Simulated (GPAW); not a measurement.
# CuO (Cc) in GPAW: single point with PBE

Aim: the single point of CuO with PBE.

All numbers are computed with GPAW 26.7.0; they aren't measurements. Logs are shortened: lines on timing, memory, paths and dates and some standing lists are left out, and cuts for length are marked. The log counts tension as positive stress, the text compression.

## (1) Starting point

It takes space group Cc (No. 9, monoclinic). The conventional cell has a = 4.689 Å, b = 3.427 Å, c = 5.132 Å, α = 90.00°, β = 99.65°, γ = 90.00°. Cu (site symmetry 1) is surrounded by 4 O at 1.91 to 2.02 Å. O (site symmetry 1) is surrounded by 4 Cu at 1.91 to 2.02 Å.

## (2) Single point, PBE

run.py

```python
import spglib
from ase import Atoms
from ase.dft.bandgap import bandgap
from ase.io import read, write
from ase.units import GPa
from gpaw import GPAW, PW

atoms = read('CuO.cif')
cell, positions, numbers = spglib.find_primitive(
    (atoms.cell[:], atoms.get_scaled_positions(), atoms.numbers), symprec=1e-4)
atoms = Atoms(numbers, cell=cell, scaled_positions=positions, pbc=True)

calc = GPAW(mode=PW(650),
            xc='PBE',
            kpts={'size': (8, 8, 4), 'gamma': True},
            occupations={'name': 'fermi-dirac', 'width': 0.05},
            nbands=33,
            maxiter=120,
            txt='gpaw.txt')
atoms.calc = calc
energy = atoms.get_potential_energy()
forces = atoms.get_forces()
stress = atoms.get_stress()
calc.write('gs.gpw')
write('result.traj', atoms)
print(f'Energy: {energy:.6f} eV')
print('Forces (eV/A):')
print(forces.round(4))
print('Stress (GPa):', (stress / GPa).round(3))
print('Fermi level:', round(calc.get_fermi_level(), 4), 'eV')
print(f'Gap: {bandgap(calc)[0]:.4f} eV, direct: {bandgap(calc, direct=True)[0]:.4f} eV')
```

CuO.cif

```cif
data_CuO
_cell_length_a 4.68929952
_cell_length_b 3.42679964
_cell_length_c 5.13210230
_cell_angle_alpha 90.00000000
_cell_angle_beta 99.65294530
_cell_angle_gamma 90.00000000
_space_group_name_H-M_alt 'Cc'
_space_group_name_Hall 'C -2yc'
_space_group_IT_number 9
loop_
_space_group_symop_operation_xyz
'x,y,z'
'x,-y,z+1/2'
'x+1/2,y+1/2,z'
'x+1/2,-y+1/2,z+1/2'
loop_
_atom_site_label
_atom_site_type_symbol
_atom_site_symmetry_multiplicity
_atom_site_Wyckoff_symbol
_atom_site_fract_x
_atom_site_fract_y
_atom_site_fract_z
_atom_site_occupancy
Cu1 Cu 4 a 0.2500000000 0.2468000000 0.0000000000 1
O1 O 4 a 0.4885000000 0.9171000000 0.2537000000 1
```

Potentials or basis: GPAW PAW data sets (gpaw-data 1.2.1), pw.

Launch:

```console
OMP_NUM_THREADS=1 python run.py
```

gpaw.txt:

```text
__  _  _
 | _ |_)|_||  |
 |__||  | ||/\| - 26.7.0

Input parameters:
  mode=PW(ecut=650.0),
  kpts=MonkhorstPack(size=(8, 8, 4), gamma=True),
  maxiter=120,
  nbands=33,
  occupations=Occupations(name='fermi-dirac', width=0.05),
  xc=XC(name='PBE')

Diagonalizing LCAO Hamiltonian
Converting LCAO to pw mode

          O

       Cu
          O
         Cu

Atoms  # Å, Bohr magnetons
|   | symbol |        x |         y |        z |    initial magnetic moments |
|---|--------|----------|-----------|----------|-----------------------------|
| 0 |     Cu | 1.172325 |  0.845734 | 0.000000 | ( 0.0000,  0.0000,  0.0000) |
| 1 |     Cu | 0.742050 | -0.845734 | 2.529720 | ( 0.0000,  0.0000,  0.0000) |
| 2 |      O | 2.072401 | -0.284082 | 1.283580 | ( 0.0000,  0.0000,  0.0000) |
| 3 |      O | 1.642126 |  0.284082 | 3.813300 | ( 0.0000,  0.0000,  0.0000) |

Unit cell  # Å
| periodic |         x |         y |        z |  lengths |    angles |
|----------|-----------|-----------|----------|----------|-----------|
|      yes |  2.344650 | -1.713400 | 0.000000 | 2.903984 | 97.780775 |
|      yes |  2.344650 |  1.713400 | 0.000000 | 2.903984 | 97.780775 |
|      yes | -0.860550 |  0.000000 | 5.059439 | 5.132102 | 72.316432 |

Number of symmetries: 1
Symmetry operations  # r_c * U_cc + t_c -> r_c
|   | kind |            matrix            |
|---|------|------------------------------|
| 0 |  E   |  1, 0, 0,  0, 1, 0,  0, 0, 1 |

BZ-sampling:
  Number of BZ points: 256
  Number of IBZ points: 132

  Monkhorst-Pack size: [8, 8, 4]
  Monkhorst-Pack shift: [0.0625, 0.0625, 0.125]

K-points  # in reciprocal-cell coordinates
|     |                                coordinates |     weight |
|-----|--------------------------------------------|------------|
|   0 | (  0.00000000,   0.00000000,   0.00000000) | 0.00390625 |
|   1 | (  0.00000000,   0.00000000,   0.25000000) | 0.00781250 |
|   2 | (  0.00000000,   0.00000000,   0.50000000) | 0.00390625 |
|   3 | (  0.00000000,   0.12500000,  -0.25000000) | 0.00781250 |
|   4 | (  0.00000000,   0.12500000,   0.00000000) | 0.00781250 |
|   5 | (  0.00000000,   0.12500000,   0.25000000) | 0.00781250 |
|   6 | (  0.00000000,   0.12500000,   0.50000000) | 0.00781250 |
|   7 | (  0.00000000,   0.25000000,  -0.25000000) | 0.00781250 |
|   8 | (  0.00000000,   0.25000000,   0.00000000) | 0.00781250 |
|   9 | (  0.00000000,   0.25000000,   0.25000000) | 0.00781250 |
| ... |                                            |            |
| 131 | (  0.50000000,   0.50000000,   0.50000000) | 0.00390625 |

Plane wave coefficients: 1544
Cutoff: 650.0 eV

Spin-components: 1 (collinear spins)
Bands:           33
Projectors:      22
Spin-degeneracy: 2
Datatype:        complex128

Parallelization:
  kpt:    1
  domain: 1
  band:   1

Density:
  Valence electrons: 34.0
  Components: 1
  Grid points: [18 18 32]
  Charge: 0.0  # |e|

Potential:
  Grid points: [18 18 32]

species:
  Cu:
    name:    Copper
    Z:       29.0
    valence: 11
    core:    18
    charge:  0.0  # [|e|]
    compensation charges:
      type: gauss
      rc: 0.33  # [Å]
      lmax: 2
    cutoffs:
      filter: 2.06  # [Å]
      core: 2.43  # [Å]
    projectors
    | kind |    occ | energy [eV] | rcut [Å] |
    |------|--------|-------------|----------|
    |   4s |  1.000 |      -4.609 |    1.164 |
    |   4p |  0.000 |      -0.698 |    1.164 |
    |   3d | 10.000 |      -5.039 |    1.058 |
    |    s |        |      22.603 |    1.164 |
    |    p |        |      26.513 |    1.164 |
    |    d |        |      22.172 |    1.058 |

    Using partial waves for Cu as LCAO basis

  O:
    name:    Oxygen
    Z:       8.0
    valence: 6
    core:    2
    charge:  0.0  # [|e|]
    compensation charges:
      type: gauss
      rc: 0.21  # [Å]
      lmax: 2
    cutoffs:
      filter: 1.17  # [Å]
      core: 0.83  # [Å]
    projectors
    | kind |    occ | energy [eV] | rcut [Å] |
    |------|--------|-------------|----------|
    |   2s |  2.000 |     -23.961 |    0.688 |
    |   2p |  4.000 |      -9.029 |    0.598 |
    |    s |        |       3.251 |    0.688 |
    |    p |        |      18.182 |    0.598 |
    |    d |        |       0.000 |    0.619 |

    Using partial waves for O as LCAO basis

Reference energy: -94124.608285  # eV

eigensolver:
  PPCG
  Converge bands: occupied
  niter=2

density mixing:
  MSR1-Mixer
  Pratt-step length: 0.05
  Maximum mixing coefficient: 0.75
  Old densities: 10
  SVD Regularization: 0.005
  Good broyden scale: 1.0
  Trust region scale: 1.0
  Backstep threshold: 4.0
  History deletion threshold: 6.0
  Fourier metric: weight=20.0, sigma=0.015

occupation numbers:
  Fermi-Dirac:
    width: 0.0500  # eV

poisson solver:
  ecut: 5200.0  # eV

xc functional:
  name: PBE with 2 nearest neighbor stencil

convergence criteria:
- Maximum [total energy] change in last 3 cyles: 0.0005 eV / valence electron
- Maximum integral of absolute [dens]ity change: 0.0001 electrons / valence electron
- Maximum integral of absolute [eigenst]ate change: 4e-08 eV^2 / valence electron
maximum number of iterations: 120

SCF iterations
|iter     | |      energy | eigst |  dens |
|---------|-|-------------|-------|-------|
|iter:   1| |  -25.703634 | +0.06 |       |
|iter:   2| |  -23.205854 | -1.90 | -0.89 |
|iter:   3| |  -19.717596 | -1.28 | -0.98 |
|iter:   4| |  -19.666988 | -3.36 | -1.59 |
|iter:   5| |  -19.847887 | -2.80 | -1.75 |
|iter:   6| |  -19.633932 | -3.01 | -1.55 |
|iter:   7| |  -19.630514 | -3.80 | -2.37 |
|iter:   8| |  -19.630441c| -5.49 | -2.84 |
|iter:   9| |  -19.630454c| -5.75 | -3.18 |
|iter:  10| |  -19.630456c| -6.48 | -3.59 |
|iter:  11| |  -19.630451c| -7.09 | -4.01c|
|iter:  12| |  -19.630451c| -7.76c| -4.44c|

Converged in 12 steps
Energy contributions relative to reference atoms: (reference = -94124.608285)

Energy contributions:
  Kinetic:           2.812072
  Coulomb:          -7.755382
  Zero:              0.492521
  External:          0.000000
  Xc:              -15.170901
  Entropy:          -0.017521
  Spinorbit:         0.000000
  ----------------------------
  Free energy:     -19.639211
  Extrapolated:    -19.630451

dipole moment: (-8.227411, -0.000002, -10.965796)  # |e|*Ang

Fermi level: 6.515
Eigenvalues  # (at kpt = [0.000, 0.000, 0.000])
| band index |      eig [eV] | occ [0-2] |
|------------|---------------|-----------|
|          0 |       -13.396 |     2.000 |
|        ... |               |           |
|          8 |         3.459 |     2.000 |
|          9 |         3.748 |     2.000 |
|         10 |         3.836 |     2.000 |
|         11 |         3.982 |     2.000 |
|         12 |         4.187 |     2.000 |
|         13 |         4.287 |     2.000 |
[... 8 lines left out ...]
|         22 |        22.158 |     0.000 |
|         23 |        22.919 |     0.000 |
|        ... |               |           |
|         32 |        30.299 |     0.000 |

No gap
No difference between direct/indirect transitions

Forces  # eV/Ang
|        x |        y |        z |
|----------|----------|----------|
| -0.69131 |  0.39429 |  0.27161 |  # Cu   0
| -0.69129 | -0.39430 |  0.27158 |  # Cu   1
|  0.69076 |  0.24167 | -0.27139 |  # O    2
|  0.69082 | -0.24156 | -0.27161 |  # O    3

Stress tensor  # eV/Ang^3
|         x |         y |         z |
|-----------|-----------|-----------|
| -0.037435 | -0.000008 |  0.013664 |
| -0.000008 | -0.036328 |  0.000000 |
|  0.013664 |  0.000000 | -0.036034 |

# Writing to gs.gpw (mode='')
```

Run time: 2.7 min. Hardware: 1 thread of Intel Xeon Platinum 8259CL at 2.50GHz (Skylake/Cascade Lake), shared host; peak memory 0.3 GiB.

What came out:

```yaml
Free_energy: -19.6392 eV
Pressure: 5.9 GPa
Largest_force: 0.841 eV/Å
Band_gap_on_the_k_mesh: none (metal or under the smearing width)
```

Forces on the atoms (eV/Å):
```
Cu  -0.691  0.394  0.272
Cu  -0.691 -0.394  0.272
O    0.691  0.242 -0.271
O    0.691 -0.242 -0.272
```

Caveat: with this Cu data set, volumes or pressures lay over 1.5 % or 2 GPa off other programs in two to four cells of ten; the cutoff is short for stress and forces, so pressures can be off by a GPa or more; the run has no spin polarisation; semilocal functionals often make such compounds metallic where correlation or magnetic order opens a gap, which also shifts bond lengths.
